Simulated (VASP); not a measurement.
# GaAs (P6_3mc) in VASP: a series of runs, part 3 of 3

VASP 6.6.1. The steps go on from the part before.

### 5 Relaxation of cell and atoms, BLYP+D4

Input file INCAR:

```
SYSTEM = GaAs
PREC = Accurate
ENCUT = 600
EDIFF = 1E-7
ISMEAR = -1
SIGMA = 0.05
LREAL = .FALSE.
LASPH = .TRUE.
NELM = 80
ALGO = Fast
ISIF = 3
LWAVE = .FALSE.
LCHARG = .FALSE.
GGA = B5
ALDAX = 1.0
AGGAX = 1.0
AGGAC = 1.0
ALDAC = 0.0
IVDW = 13
VDW_S6 = 1.0
VDW_S8 = 2.34076671
VDW_A1 = 0.44488865
VDW_A2 = 4.0933009
IBRION = 2
NSW = 60
EDIFFG = -0.01
```

Input file KPOINTS:

```
Automatic mesh
0
G
  8 8 4
  0 0 0
```

Input file POSCAR:

```
GaAs
1.0
    3.9935904432      0.0000000000      0.0000000000
   -1.9967952216      3.4585507761      0.0000000000
    0.0000000000      0.0000000000      6.5861091900
As Ga
2 2
Direct
    0.6666666667      0.3333333333      0.8740159000
    0.3333333333      0.6666666667      0.3740159000
    0.6666666667      0.3333333333      0.4999841000
    0.3333333333      0.6666666667      0.9999841000
```

On the command line:

```sh
> cat potpaw_PBE.64/As/POTCAR potpaw_PBE.64/Ga_d/POTCAR > POTCAR
> mpirun -np 1 vasp_std > vasp.out
```

It took 4.4 min on 1 thread of Intel Xeon Platinum 8488C (Sapphire Rapids), shared host; peak memory 0.27 GiB.

Results (log left out):

* Free energy: -16.9455 eV
* Relaxed volume: 22.99 Å³/atom
* Relaxed cell: a = 4.006 Å, b = 4.006 Å, c = 6.617 Å, α = 90.00°, β = 90.00°, γ = 120.00°
* Space group after relaxing (to 0.05 Å): P6_3mc (No. 186)
* Energy gained by relaxing: 0.6 meV/atom
* Ionic steps: 5
* Pressure after relaxing: 0.0 GPa
* Largest force after relaxing: 0.010 eV/Å
* Band gap on the k mesh: 0.26 eV, direct
* Dispersion energy per atom: -0.781 eV

Forces in eV/Å, atoms in the order of the input:
```
As   0.000  0.000 -0.010
As   0.000  0.000 -0.010
Ga   0.000  0.000  0.010
Ga   0.000  0.000  0.010
```

Step by step:
| step | energy change (eV) | largest force (eV/Å) | pressure (GPa) | volume (Å³) |
| --- | --- | --- | --- | --- |
| 1 | 0.0000 | 0.0389 | 0.74 | 90.97 |
| 2 | -0.0022 | 0.0085 | -0.29 | 92.35 |
| 3 | -0.0025 | 0.0169 | -0.03 | 91.98 |
| 4 | -0.0025 | 0.0175 | 0.01 | 91.96 |
| 5 | -0.0025 | 0.0097 | 0.00 | 91.95 |

Final structure:
```
As Ga
1.0
     4.00561    0.00000    0.00000
    -2.00281    3.46896    0.00000
     0.00000    0.00000    6.61730
As Ga
2 2
Direct
  0.66667 0.33333 0.87370
  0.33333 0.66667 0.37370
  0.66667 0.33333 0.50030
  0.33333 0.66667 0.00030
```

Levels at points of the mesh, in eV from the valence-band top:
```csv
k point,band 14,band 15,band 16,band 17,band 18,band 19,band 20,band 21,band 22
"(0.00, 0.00, 0.00)",-1.21,-1.21,-0.21,0.00,0.00,0.26,0.71,3.51,3.51
"(0.50, 0.00, 0.00)",-5.83,-4.00,-2.64,-2.33,-1.19,1.43,2.24,3.88,4.60
"(0.00, 0.00, 0.50)",-4.27,-0.69,-0.69,-0.69,-0.69,1.40,1.40,4.33,4.33
"(0.50, 0.00, 0.50)",-6.68,-2.18,-2.18,-2.04,-2.04,1.30,1.30,3.06,3.06
```

Caveat: the PAW data sets were made with another functional, which shifts forces and pressure a little. A hybrid or GW would open this gap; BLYP tends to underestimate it.

### 6 Single point, PBE

Input file INCAR:

```
PREC = Accurate
ENCUT = 520
EDIFF = 1E-6
ISMEAR = 0
SIGMA = 0.016
LREAL = F
LASPH = T
NELM = 60
ALGO = Normal
ISIF = 2
LWAVE = F
LCHARG = T
GGA = PE
LELF = T
LVHAR = T
NBANDS = 26
```

Input file KPOINTS:

```
Automatic mesh
0
Gamma
  8 8 4
```

POSCAR is that of step 5.

Potentials or basis: VASP PAW PBE potentials, release 64 (As, Ga_d).

On the command line:

```sh
> cat potpaw_PBE.64/As/POTCAR potpaw_PBE.64/Ga_d/POTCAR > POTCAR
> mpirun -np 1 vasp_std > vasp.out
```

Run time: 28 s. Hardware: 1 thread of AMD EPYC 9R45 (Zen 5), shared host; peak memory 0.2 GiB.

The run converged. Its results:

```yaml
Free_energy: -16.4645 eV
Pressure: 2.9 GPa
Largest_force: 0.015 eV/Å
Band_gap_on_the_k_mesh: 0.47 eV, direct
```

Forces on the atoms (eV/Å):
```
As   0.000  0.000 -0.015
As   0.000  0.000 -0.015
Ga   0.000  0.000  0.015
Ga   0.000  0.000  0.015
```

Stress tensor (GPa, compression positive):
```
2.95 0.00 0.00
0.00 2.95 0.00
0.00 0.00 2.84
```

Levels at points of the mesh, in eV from the valence-band top:
| k point | band 15 | band 16 | band 17 | band 18 | band 19 | band 20 | band 21 | band 22 |
| --- | --- | --- | --- | --- | --- | --- | --- | --- |
| (0.00, 0.00, 0.00) | -1.25 | -0.18 | 0.00 | 0.00 | 0.47 | 0.71 | 3.48 | 3.48 |
| (0.50, 0.00, 0.00) | -4.11 | -2.72 | -2.42 | -1.22 | 1.32 | 2.29 | 3.79 | 4.55 |
| (0.00, 0.00, 0.50) | -0.71 | -0.71 | -0.71 | -0.71 | 1.43 | 1.43 | 4.29 | 4.29 |
| (0.50, 0.00, 0.50) | -2.21 | -2.21 | -2.09 | -2.09 | 1.28 | 1.28 | 2.91 | 2.91 |

### 7 The reference run

An earlier run on the cell as given: functional PBEsol; potentials or basis VASP PAW PBE potentials, release 64 (As, Ga_d); cutoff 520 eV; k mesh 8 × 8 × 4; occupations fermi-dirac, width 0.05 eV; no spin polarisation.

- Pressure: -0.2 GPa
- Largest force: 0.007 eV/Å
- Band gap on the k mesh: 0.41 eV, direct

### 8 Summary

```csv
task,level,cell,cutoff (eV),smearing,ladder,gap on the mesh (eV),pressure (GPa),relaxed volume (Å³/atom),largest force (eV/Å)
single point,PBE,as given,520,gaussian 0.028 eV,-,0.47,2.9,-,0.01
relaxation of cell and atoms,BLYP+D3,relaxed,600,fermi-dirac 0.05 eV,-,none,0.0,24.14,-
relaxation of cell and atoms,BLYP+D3(BJ),relaxed,600,fermi-dirac 0.05 eV,-,0.24,0.0,23.04,0.01
relaxation of cell and atoms,BLYP+D4,relaxed,600,fermi-dirac 0.05 eV,-,0.26,0.0,22.99,0.01
single point,PBE,as given,520,gaussian 0.016 eV,-,0.47,2.9,-,0.01
single point,PBEsol,as given,520,fermi-dirac 0.05 eV,free,0.41,-0.2,-,0.01
```

Alike in all rows: potentials or basis VASP PAW PBE potentials, release 64 (As, Ga_d); no spin polarisation; k mesh 8 × 8 × 4.

On the cell as given the gap runs from 0.41 eV (PBEsol) to 0.47 eV (PBE). The pressure there spans -0.2 GPa (PBEsol) to 2.9 GPa (PBE); a positive pressure means that this level wants a larger cell, a negative one a smaller.

Caveats: the PAW data sets were made with another functional, which shifts forces and pressure a little (some runs); pairwise dispersion overbinds metals, which lowers pressure and volume (some runs); this crystal is a semiconductor, whose small gap the functional closes, so the metal is an error of the method (some runs).

Absolute energies hang on the potentials; compare differences alone.
